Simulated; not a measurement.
# Stationary points along a deformation path in RbBiS₂

Method: DFT PBE, scalar-relativistic, plane waves, PAW. The runs took a 420 eV cutoff, a Γ-centred 9×9×9 mesh and Gaussian smearing (0.05 eV). Spin–orbit coupling is left out, which can shift energies with elements as heavy as these. No spin polarisation. Energies are free energies at this smearing, counted from the undisturbed cell; pressure is positive in compression.

Zero of the scan (as given, not relaxed at this level; it stands at 1.0 GPa, and it needn't be the usual structure):

```yaml
crystal:
  lattice:
    - [2.07775, 1.19959, 7.71385]
    - [-2.07775, 1.19959, 7.71385]
    - [0.00000, -2.39917, 7.71385]
  atoms:
    - { symbol: Rb, position: [0.50000, 0.50000, 0.50000] }
    - { symbol: Bi, position: [0.00000, 0.00000, 0.00000] }
    - { symbol: S, position: [0.73385, 0.73385, 0.73385] }
    - { symbol: S, position: [0.26615, 0.26615, 0.26615] }
```

At fixed volume and fractional coordinates, lengths along (0.000, 0.000, 1.000) are scaled against those across it; ρ is that ratio over its starting value. V = 28.839 Å³/atom. Δσ is the stress along the axis less the mean stress across it (compression positive).

```csv
ρ,ΔE (meV/atom),Δσ (GPa),space group
0.800,88.6,5.74,R-3m
0.850,50.1,4.77,R-3m
0.920,13.6,2.79,R-3m
0.960,2.9,1.37,R-3m
1.000,0.0,-0.22,R-3m
1.050,7.5,-2.41,R-3m
1.100,27.5,-4.78,R-3m
1.200,103.5,-9.91,R-3m
1.300,223.9,-15.26,R-3m
```

**Question.** How does the stress give the slope of the energy, and where is the energy stationary?

**Answer.** Along the path d ln(length) is 2/3 d ln ρ on the axis and −1/3 d ln ρ across it, so dE/d ln ρ = −(2/3) V Δσ: the energy falls with ρ where Δσ is positive. Δσ vanishes or changes sign between ρ = 0.960 and 1.000, a minimum (near 0.99 by linear interpolation). Pairs of stationary points between two samples would go unseen, and could change a minimum read from distant neighbours into a maximum.

**Question.** Integrate that slope from ρ = 1 to 0.850 by the trapezoid rule.

**Answer.** With V/N in Å³ and 1 eV/Å³ = 160.2 GPa the slopes at ρ = 1.000, 0.960, 0.920, 0.850 are 26, -164, -334, -572 meV/atom per unit of ln ρ. The steps add 2.8 + 10.6 + 35.9 = 49.3 meV/atom, against 50.1 from the energies; the trapezoid rule misses the curvature of the slope within each step.

Forces appear on the atoms along this scan, and letting them relax would lower the energy and soften the response.

Time and hardware: 9 of the runs behind this (PBE single point; inputs of 4 atoms) took 5.4 to 6.1 s of wall time each (median 5.6 s), on one thread (processor not recorded). Launch command: `dft run input.yaml --threads 1 --pin off --max-ram 1228MiB --backend cpu --events-out ev --progress --plain --runs-dir out`. The program was a development build.
